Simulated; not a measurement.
## Trends among crystals of one structure type (Fm-3m)

All 4 crystals share space group Fm-3m (No. 225) and the same kinds of sites, 3 atoms in the primitive cell. They are database entries and needn't be the stable phases. The set is a selection: crystals with an unstable lattice, a very soft shear in a metal or doubtful stress slopes were left out. Cells are relaxed by PAW under the functional.

Quantity: elastic moduli (Hill averages, relaxed ions; θ_D from sound speeds over directions). Level: PBEsol, all-electron LAPW, scalar-relativistic.

```csv
crystal,cell (conventional),k mesh,smearing (eV),B (GPa),G (GPa),C11 (GPa),C44 (GPa),ν,θ_D (K)
Na₂S,a = 6.501 Å,6×6×6,none,29.5,18.5,55.6,17.8,0.241,364
K₂S,a = 7.336 Å,6×6×6,none,20.0,10.1,36.1,9.0,0.284,241
SrCl₂,a = 6.911 Å,6×6×6,none,?,?,?,?,?,?
Rb₂Te,a = 8.426 Å,4×4×4,none,12.9,5.7,21.2,5.4,0.307,119
```

Question: What did the calculation give for SrCl₂?

Answer: B = 37.9 GPa, G = 15.1 GPa, C11 = 73.0 GPa, C44 = 10.2 GPa, ν = 0.324, θ_D = 235 K.

Time and hardware: 4 timed runs behind this (PBEsol elastic-constant; inputs of 3 atoms) needed 33 to 60 s of wall time each, on 2 threads of Arm Neoverse V1 or Arm Neoverse V2. The hosts were shared, and the program was a development build.
